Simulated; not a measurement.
## TiSeS under changes of volume

One of the cells (21.715 Å³/atom); the others are scaled copies at fixed shape and fractional positions:

```
CELL_PARAMETERS angstrom
3.48827 0.00000 0.00000
-1.74413 3.02093 0.00000
0.00000 0.00000 6.18189
ATOMIC_POSITIONS crystal
Se 0.66667 0.33333 0.24321
Ti 0.33333 0.66667 0.98598
S 0.00000 0.00000 0.77081
```

The cell comes from a database or a generator and needn't be the stable form of this composition.

| Item | Value |
| --- | --- |
| Program | unnamed code |
| Functional | LDA |
| Potentials or basis | all-electron LAPW, scalar-relativistic |
| Cutoff | 245 eV (chosen from the basis error) |
| Basis error allowed | 0.002 eV/atom |
| k mesh | 9 × 9 × 5 |
| Occupations | fermi-dirac, width 0.05 eV |
| Spin | no spin polarisation |

```csv
volume (Å³/atom),energy over the lowest point (meV/atom),pressure (GPa),largest force (eV/Å)
20.412,0.00,0.1,0.548
20.846,2.50,-1.8,0.298
21.280,9.95,-3.6,0.168
21.715,21.91,-5.2,0.317
22.149,?,?,?
22.583,57.50,-7.8,0.702
23.017,80.34,-9.0,0.874
```

Q: What does the run at 22.149 Å³/atom give?

A: Energy over the lowest point 37.89 meV/atom; pressure -6.6 GPa; largest force 0.516 eV/Å.

Worked out: A Birch-Murnaghan fit of order 3 (a polynomial in V^(-2/3)) to the other rows has its minimum at 20.43 Å³/atom with B0 = V·E''(V) = 96 GPa and B' = 4.0 at fixed shape and positions, which overstates the stiffness. It gives 37.89 meV/atom at 22.149 Å³/atom, against the run's 37.89, and -dE/dV = -6.6 GPa, against -6.6.

Energies are extrapolated to zero smearing.

Cost: 7 timed runs behind this (LDA single point; inputs of 3 atoms) took 15 to 17 s of wall time each (median 15 s), on 2 threads of Arm Neoverse V2. Launch command: `dft run input.yaml --threads 2 --pin off --max-ram 8192MiB --backend cpu --events-out ev --progress --plain --runs-dir out`. The hosts were shared, so the times are rough. The program was a development build.
